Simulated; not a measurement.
## What hybrid functionals make of NiH$_{2}$O$_{2}$

Space group P-3m1 (No. 164). a = 3.162 Å, b = 3.162 Å, c = 4.504 Å, α = 90.00°, β = 90.00°, γ = 120.00°
```tsv
atom	site	symmetry	x	y	z
Ni	1a	-3m.	0.0000	0.0000	0.0000
H	2d	3m.	0.3333	0.6667	0.4424
O	2d	3m.	0.3333	0.6667	0.2269
```

All runs: unnamed code, plane waves and PAW, scalar-relativistic (no spin–orbit coupling), 4×4×4 k-mesh, Gaussian smearing of 0.05 eV. Semilocal reference PBE +U (Ni: 6.2 eV), ferromagnetic start: gap 3.20 eV, pressure 3.3 GPa, largest spin moment 1.73 μB. The hybrids carry no U and start from the reference's converged state.

Question: How do gap and pressure depend on the exact exchange?

Answer: 
```
                                                                    functional      gap  pressure (GPa)  stress xx / yy / zz (GPa)  largest spin moment in an atom's sphere (μB)  cutoff (eV)  core-seconds
HSE06-type hybrid with an exact-exchange fraction of 0.15, ferromagnetic start  3.54 eV            -2.0         -1.4 / -1.4 / -3.1                                          1.69          420            39
                                                    B3LYP, ferromagnetic start  4.86 eV             0.0           1.2 / 1.2 / -2.6                                          1.71          420            43
                                                PBE0 + D4, ferromagnetic start  5.36 eV            -6.1         -5.1 / -5.1 / -8.2                                          1.74          420            43
```

On shared hosts the hybrid runs at the reference's cutoff took roughly 13 to 14 times the core time of the semilocal one on the same mesh from its converged state, with some more bands.

Caveats: core times come from shared hosts and scatter; gaps are read on a coarse mesh; not tested for a lower state; only parallel moments were run, and the real order may differ, which changes gaps; state of the open shells carried from another run; stress loosely converged.

Hardware used for the timed runs behind this: 4 threads of Arm Neoverse V2. The machines were shared, and the program was a development build.
